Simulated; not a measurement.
TaNi3, 4 atoms in the cell. Symmetry: I4/mmm, No. 139, tetragonal system. The conventional cell has a = 3.627 Å, b = 3.627 Å, c = 7.455 Å, α = 90.00°, β = 90.00°, γ = 90.00°. Ta (site symmetry 4/mmm) is surrounded by 12 Ni at 2.56 to 2.60 Å. Ni (site symmetry 4/mmm) has 4 Ta at 2.56 Å and 8 Ni at 2.60 Å as nearest neighbours. Ni (site symmetry -4m2) is surrounded by 8 Ni at 2.56 to 2.60 Å and 4 Ta at 2.60 Å. 

| Item | Value |
| --- | --- |
| Program | unnamed code |
| Task | single point |
| Functional | PBE |
| Potentials or basis | built-in PAW |
| Cutoff | 420 eV (not typed: the program's choice for these potentials) |
| k mesh | 9 × 9 × 9 |
| Occupations | fermi-dirac, width 0.05 eV |
| Spin | collinear spin, ferromagnetic start |
| Starting moments | [0.0, 0.2666666667, 0.2666666667, 0.2666666667] μB |
| Fixed moment | 0.8 μB |

Potentials or basis: built-in PAW.

The run is started by

```sh
$ dft run input.yaml --threads 2 --pin off --max-ram 5632MiB --backend cpu --events-out ev --progress --plain --runs-dir out
```

Hardware: 2 threads of Arm Neoverse V1, on a shared host.

Question: Estimate the wall time of this run.

Answer: Wall time 16 s on 2 threads of Arm Neoverse V1 (shared host), peak memory 0.5 GiB. Counts: scf iterations 14, plane waves 977, k points 75, bands 41.
